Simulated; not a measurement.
# AlN: pressure and energy above given cell against volume ratio

Plane-wave density functional theory, PAW datasets, Gaussian smearing 0.05 eV: equation of state, the given cell scaled in volume with shape and atoms relaxed at each volume. The results are calculated, by an electronic-structure code.

The cell before it is scaled or strained (space group Fm-3m, No. 225):
```
CELL_PARAMETERS angstrom
0.00000 2.02260 2.02260
2.02260 0.00000 2.02260
2.02260 2.02260 0.00000
ATOMIC_POSITIONS crystal
Al 0.00000 0.00000 0.00000
N 0.50000 0.50000 0.50000
```

Settings of every row: paw set soft_2; functional PBEsol; spin treatment none; moment partition spheres; spin axis none; wave cutoff 420 eV; k mesh 14x14x14; symmetry use detected.

Atom hubbard u: 0 on all atoms.

```csv
row,volume ratio,V (Å³/atom),pressure (GPa),energy above given cell (meV per atom)
1,0.96,7.943,11.637,11.62
2,0.98,8.109,5.53,2.81
3,1,8.274,0.002,0
4,1.02,8.44,?,?
5,1.04,8.605,-9.535,10.15
```

Question: what pressure and energy above given cell should row 4 give?

Worked fit of pressure. Take u = (V_r/V)^(2/3) − 1 with V_r = 8.1915 Å³ an atom, which is twice the finite (Eulerian) strain; such expansions in the strain, on which the Birch-Murnaghan equation of state is built, carry the rest volume and the bulk modulus. The shown rows have u = 0.02075, 0.00677, -0.00666, -0.0323. Least squares give pressure = 2.6983 + 410.518 × u + 982.88 × u² GPa; a straight line predicts inner rows, each left out in turn, worse (root mean square 0.43 against 0.015 GPa). The rows lie off it by -0.003, 0.007, -0.006, 0.001 (root mean square 0.0049 GPa). The pressure vanishes at u = -0.0067, or V = 8.274 Å³ an atom, and there the bulk modulus with shape and atoms relaxed is B = −V dP/dV = (2/3)(1 + u) dP/du = 263 GPa. The withheld row has u = -0.01973, so the fit gives 2.6983 + 410.518 × (-0.01973) + 982.88 × (-0.01973)² = -5.019 GPa.

The calculation gave -5.006 GPa. The fit lies 0.013 GPa (0.061 % of the column's range) below it; its largest miss of a shown row is 0.007 GPa.

Worked fit of energy above given cell. Take u = (V_r/V)^(2/3) − 1 with V_r = 8.1915 Å³ an atom, which is twice the finite (Eulerian) strain; such expansions in the strain, on which the Birch-Murnaghan equation of state is built, carry the rest volume and the bulk modulus. The shown rows have u = 0.02075, 0.00677, -0.00666, -0.0323. Least squares give energy above given cell = 0.696 + 206.18 × u + 15443.5 × u² meV per atom; a straight line predicts inner rows, each left out in turn, worse (root mean square 6.8 against 0.021 meV per atom). The rows lie off it by 0.00, 0.01, -0.01, 0.00. Its lowest point lies at u = -0.0067, or V = 8.274 Å³ an atom, and the curvature there gives the bulk modulus with shape and atoms relaxed, B = (4/9)(1 + u)² E″(u)/V = 262 GPa. The withheld row has u = -0.01973, so the fit gives 0.696 + 206.18 × (-0.01973) + 15443.5 × (-0.01973)² = 2.64 meV per atom.

The calculation gave 2.64 meV per atom. The fit meets it to the printed digit.

Run times: 5 of the runs behind this (PBEsol single point; inputs of 2 atoms) took 0.61 to 2 s of wall time each (median 0.62 s), on 4 threads (processor not recorded). The program was a development build.
